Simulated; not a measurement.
Runs of the program on LiO. It takes space group Pm-3m (No. 221, cubic). Conventional cell: a = 2.538 Å, b = 2.538 Å, c = 2.538 Å, α = 90.00°, β = 90.00°, γ = 90.00°. Around O (site symmetry m-3m) lie 8 Li at 2.20 Å. Around Li (site symmetry m-3m) lie 8 O at 2.20 Å. The cell comes from a database or a generator and needn't be the stable form of this composition.

```csv
task,level,cell,k mesh,cutoff (eV),points for each segment of the path,mesh quality,gap on the mesh (eV),pressure (GPa),relaxed volume (Å³/atom)
band structure,HSEsol,as given,5 × 5 × 5,420,4,coarse,none,-,-
relaxation of cell and atoms,HSEsol,relaxed,5 × 5 × 5,420,-,coarse,none,-,7.00
relaxation of cell and atoms,HSE06,relaxed,5 × 5 × 5,420,-,coarse,none,-,7.22
single point,PBE0,as given,5 × 5 × 5,420,-,coarse,none,-,-
single point,B3LYP,as given,5 × 5 × 5,420,-,coarse,none,-,-
relaxation of cell and atoms,r2SCAN,relaxed,10 × 10 × 10,500,-,not flagged,none,0.0,(b)
single point,r2SCANh,as given,5 × 5 × 5,500,-,coarse,none,-,-
band structure,HSE03,as given,5 × 5 × 5,420,4,coarse,none,-,-
relaxation of cell and atoms,BLYP+D4,relaxed,10 × 10 × 10,420,-,not flagged,none,0.0,7.64
single point,r2SCAN0,as given,5 × 5 × 5,500,-,coarse,none,-,-
band structure,HSE06,as given,5 × 5 × 5,420,4,coarse,none,-,-
relaxation of cell and atoms,PBE0,relaxed,5 × 5 × 5,420,-,coarse,none,-,(a)
```

Alike in all rows: potentials or basis built-in PAW; no spin polarisation; smearing fermi-dirac 0.05 eV.

**Question.** Estimate the missing entries.

**Answer.** (a) 7.21; (b) 7.44.

Caveats: some runs use coarse meshes; an odd number of electrons without spin polarisation forces a metal; a magnetic or distorted state may lie lower; the PAW data sets come from PBE, with cores solved anew for the run's functional, which leaves a small shift of forces and pressure; the plane-wave basis is chosen anew once the cell has moved, so the energies of steps on either side of that aren't comparable (some runs); the potentials were made for another functional, which shifts forces and pressure (some runs); pairwise dispersion overbinds metals, which lowers pressure and volume (some runs).

A k mesh can miss the band edges.

A gap of «none» marks a metal or a gap under the smearing width.

Not every run made on this cell is shown here.

Time and hardware: 12 timed runs behind this (inputs of 2 atoms) needed 4.7 to 39 s of wall time each (median 10 s), on 2 threads of various AMD EPYC, Arm Neoverse and Intel Xeon processors, plus one NVIDIA H100 GPU for 7 of the runs. For example: r2SCAN cell relaxation, 4.7 s on 2 threads; B3LYP single point, 6 s on 2 threads; BLYP+D4 cell relaxation, 7.1 s on 2 threads; PBE0 cell relaxation, 15 s on 2 threads; HSE06 cell relaxation, 25 s on one NVIDIA H100 GPU, with 2 threads; HSE06 band structure, 39 s on 2 threads. Each time covers all that its run computed. The hosts were shared with other jobs. The program was a development build.
